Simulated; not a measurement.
The system is TiP.

```
CELL_PARAMETERS angstrom
4.23391 0.00000 0.00000
-2.11696 3.66667 0.00000
0.00000 0.00000 4.87092
ATOMIC_POSITIONS crystal
Ti 0.33333 0.66667 0.25000
Ti 0.66667 0.33333 0.75000
P 0.66667 0.33333 0.25000
P 0.33333 0.66667 0.75000
```

The cell comes from a database or a generator and needn't be the stable form of this composition.

Below is the output of the program for this cell. Logs are shortened: lines on timing, memory, paths and dates and some standing lists are left out, and cuts for length are marked.

```text
Warning: RAYON_NUM_THREADS=2 ignored (pool sized by the plan → 2); use --threads N
Ti: projections on atomic orbitals take those of the free atom [Ne] 3s2 3p6 3d2 4s2, of charge +0.00 (hamiltonian.pseudopotentials.projection_atoms); the dataset's partial waves leave at most 4.1e-7 of an orbital's norm unspanned inside its sphere
P: projections on atomic orbitals take those of the free atom [Ne] 3s2 3p3, of charge +0.00 (hamiltonian.pseudopotentials.projection_atoms); the dataset's partial waves leave at most 1.0e-7 of an orbital's norm unspanned inside its sphere
scf.n_extra_bands = 10 over 17 filled bands (N_el = 34.0): the run solves 27 bands
Engine: dft, x86_64-unknown-linux-gnu
Pseudopotentials: kind: paw
Pseudopotential: Ti, paw, valence charge 12, recommended cutoff 420 eV (normal), Ti.paw
Pseudopotential: P, paw, valence charge 5, recommended cutoff 420 eV (normal), P.paw
Functional definition: PBEsol
  exchange = pbesol_x
  correlation = pbesol_c
Crystal: 4 atoms, lattice volume = 75.618 Å³
Basis set: ecut = 420 eV, 1475 PW (Γ), exchange–correlation on 60×60×72 points (8 copies of the dense FFT grid, shifted against one another)
Bands: 27, of which v1, the nominal top of the filled ones, is band 17 counted from 1 (16 counted from 0)
Symmetry: 24 space group operations
Space group: P63/mmc (ITA 194), of the structure as read, at distance tolerance 4.2e-5 Å
k-points: 32 of 294
Non-local potential: Ti, projectors of the file, l = 0: 3, l = 1: 2, l = 2: 3, l = 3: 1
Non-local potential: P, projectors of the file, l = 0: 2, l = 1: 2, l = 2: 2
PAW form: soft (Blöchl's): semilocal exchange-correlation on the pseudo side does not see the compensation charge
PAW frozen core: Ti, regenerated for the run's functional, and the local potential with it (the file was generated under x = pbe(κ = 0.804, μ = 0.2195149727645171), c = pbe(β = 0.06672455060314922))
PAW frozen core: P, regenerated for the run's functional, and the local potential with it (the file was generated under x = pbe(κ = 0.804, μ = 0.2195149727645171), c = pbe(β = 0.06672455060314922))
PAW one-centre angular grid: Ti, 590 points (default); XC on 64 Gauss nodes
PAW one-centre angular grid: P, 110 points (default); XC on 64 Gauss nodes
[... 16 lines left out ...]
NSCF: frozen V_eff on 80 k-points
SCF converged after 10 iterations
Free energy (F): -6423.462892 eV
Harris-Foulkes:  -6423.462892 eV  (|F-HF|=1.61e-9)
Internal energy: -6423.429583 eV  (E = F + TS)
E sigma→0 (E₀):  -6423.446237 eV
Entropy (-TS):   -0.033309 eV (-8.327 meV/atom)
Fermi energy:    10.093409 eV
--- Per-component energies (eV) ---
  E_band       = -387.402995
  E_kinetic    = 687.741830
  E_local      = -2349.201550  (includes V_loc(G=0)·N_el)
  E_nonlocal   = 86.239327
  E_hartree    = 952.666346
  E_xc         = -317.649519
  E_vxc        = -367.247210  (∫ρ·V_xc dr)
  E_hubbard    = 7.932294  (on-site DFT+U / exact-exchange correction)
  E_vhub       = 4.489449  (the Hubbard potential's part of the band-sum identity)
  E_paw        = -3152.541173  (= ΣΔE_a)
  E_vpaw       = -354.755036  (= ΣTr[D̂ρ^β])
  E_aug_tail   = 0.000223  (compensation charges beyond the density's cutoff)
  E_ewald      = -2338.988322
  E_core_change = 0.370961  (= ΣΔE_core)
  E_smearing   = -0.033309  (= −TS)
  E_closure    = 0.000000  (closes the sum)
  Σ components = -6423.462892   (vs F -6423.462892, Δ=0.00e0)
--- Forces (eV/Å), atoms counted from 1 ---
  atom   1  Ti    -0.00000000    -0.00000000     0.00000000
  atom   2  Ti     0.00000000     0.00000000     0.00000000
  atom   3  P     -0.00000000     0.00000000     0.00000000
  atom   4  P      0.00000000    -0.00000000     0.00000000
  max |Σ_I F_I| component: 4.63e-18 eV/Å
--- Stress (GPa, compression-positive) ---
        0.828862       0.000000       0.000000
        0.000000       0.828862       0.000000
        0.000000       0.000000      -0.506078
  P = ⅓ Tr σ = 0.3839 GPa (3.839 kbar)
--- Band table (eV; the first three rows and the last of 32) ---
  k-point 0: bands = ["-47.8833", "-47.8673", "-24.3136", "-24.3136", "-24.2710", "-24.2710", "-24.1973", "-24.0927", "-2.2482", "-0.0217", "5.5806", "6.4855", "6.4855", "7.2184", "7.2184", "9.6132", "9.8164", "9.8164", "10.4174", "11.6463", "11.6463", "12.2832", "13.2217", "13.2217", "13.7858", "13.9915", "14.5381"]
  k-point 1: bands = ["-47.8822", "-47.8683", "-24.3108", "-24.3108", "-24.2739", "-24.2739", "-24.1913", "-24.1007", "-2.0874", "-0.1113", "5.4244", "6.4814", "6.4814", "7.0746", "7.0746", "8.5252", "10.1010", "10.1010", "10.9867", "11.7175", "11.7175", "12.9110", "13.2371", "13.2371", "13.8520", "14.5263", "14.5263"]
  k-point 2: bands = ["-47.8792", "-47.8712", "-24.3030", "-24.3030", "-24.2816", "-24.2816", "-24.1742", "-24.1220", "-1.6401", "-0.4454", "5.3894", "6.4995", "6.4995", "6.8059", "6.8059", "7.0738", "10.7400", "10.7400", "11.5816", "11.7381", "11.7381", "12.9341", "13.3936", "13.3936", "14.3435", "14.3435", "14.9999"]
  k-point 31: bands = ["-47.8739", "-47.8739", "-24.3179", "-24.3179", "-24.2988", "-24.2988", "-24.1332", "-24.1332", "-0.2396", "-0.2396", "4.6252", "4.6252", "6.3162", "6.3162", "7.2555", "7.2555", "10.0387", "10.0387", "11.3758", "11.3758", "11.9491", "11.9491", "12.1546", "12.1546", "14.6883", "14.6883", "16.2195"]
Occupation matrices written to <dir>
```

Q: What input gives this log?

A: Projected density of states with PBEsol+U, no spin polarisation. The files as run (others can give the same):

input.yaml
```yaml
crystal:
  lattice:
    - [4.2339101657, 0.0, 0.0]
    - [-2.1169550828, 3.6666737608, 0.0]
    - [0.0, 0.0, 4.870924]
  atoms:
    - { symbol: Ti, position: [0.3333333333, 0.6666666667, 0.25] }
    - { symbol: Ti, position: [0.6666666667, 0.3333333333, 0.75] }
    - { symbol: P, position: [0.6666666667, 0.3333333333, 0.25] }
    - { symbol: P, position: [0.3333333333, 0.6666666667, 0.75] }
hamiltonian:
  xc: pbesol
  pseudopotentials: { kind: paw }
  hubbard: { sites: [{ species: Ti, l: d, u_eff: 4.0 }] }
kpoints:
  mp_grid: { grid: [7, 7, 6] }
scf:
  occupations: { method: fermi_dirac, width: 0.05 }
  n_extra_bands: 10
output:
  forces: true
  stress: true
  eigenvalues: true
  dos: { projected: true, de: 0.05, nscf_kmesh: { grid: [11, 11, 9] } }
```

Potentials or basis: built-in PAW.
The run is started by
```console
$ dft run input.yaml --threads 2 --pin off --max-ram 5632MiB --backend cpu --events-out ev --progress --plain --runs-dir out
```

Caveat: U without spin polarisation on a metal has little footing; the PAW data sets come from PBE, with cores solved anew for the run's functional, which leaves a small shift of forces and pressure; the U is typed as a test and isn't derived for this compound.

The run behind this (4 atoms in its input) took 15 s (wall time) on 2 threads of Intel Xeon at 2.5 GHz (Skylake/Cascade Lake), with a peak memory of 0.45 GiB. The host was shared, so the time is rough. The program was a development build.
